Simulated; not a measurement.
CsK₃: what symmetry allows forces and stress to be

```xyz
4
Lattice="-0.2151 5.2359 5.7595 5.4956 0.0000 5.5444 5.7107 5.2359 -0.2151" Properties=species:S:1:pos:R:3 pbc="T T T"
K     2.7478    2.6049    2.7722
K     8.2433    8.0570    8.3166
K     5.4956    5.4266    5.5444
Cs    0.0000   -0.3807    0.0000
```

Theory: DFT PBE, scalar-relativistic, plane waves, PAW.

Plane waves to 420 eV, a k mesh through Γ of 6×6×6 on the computed 4-atom cell and Gaussian smearing (0.10 eV); no spin polarisation.

This distorted cell has space group C2, with 2 operations.

Task: Without a calculation: in which directions can each atom feel a force?

Result: A force must be left unchanged by every operation that keeps its atom in place, so it lies in the space that those operations leave fixed. Atoms that the group maps onto each other feel forces of one size.
```csv
atom,site symmetry,operations at the site,equivalent to atom,allowed force (Cartesian)
K1,2,2,1,"along (0.00, 1.00, 0.00)"
K2,2,2,2,"along (0.00, 1.00, 0.00)"
K3,2,2,3,"along (0.00, 1.00, 0.00)"
Cs4,2,2,4,"along (0.00, 1.00, 0.00)"
```

That leaves 4 independent force components of 12, tied by 1 condition that the forces sum to zero, so 3 remain. A relaxation in this cell that keeps the symmetry moves the atoms in these directions alone.

Task: And the stress tensor?

Result: It must be invariant under the point group, which leaves 4 independent components: yz, xy vanish.

Task: Do the computed values obey this?

Result: Yes. Forces (eV/Å):
```
K1   0.000 -0.004  0.000
K2   0.000 -0.122  0.000
K3   0.000 -0.126  0.000
Cs4  0.000  0.251  0.000
```

Stress (GPa, compression positive, xx yy zz yz xz xy): -0.05 0.04 -0.05 0.00 0.20 0.00. The program imposes the same operations on density, forces and stress, so this confirms the analysis and is no independent test of the calculation.

Time and hardware: the PBE single point behind this (4 atoms in its input) took 94 s on one thread (processor not recorded). The command was `dft run input.yaml --threads 1 --pin off --max-ram 1331MiB --backend cpu --events-out ev --progress --plain --runs-dir out`. The program was a development build.
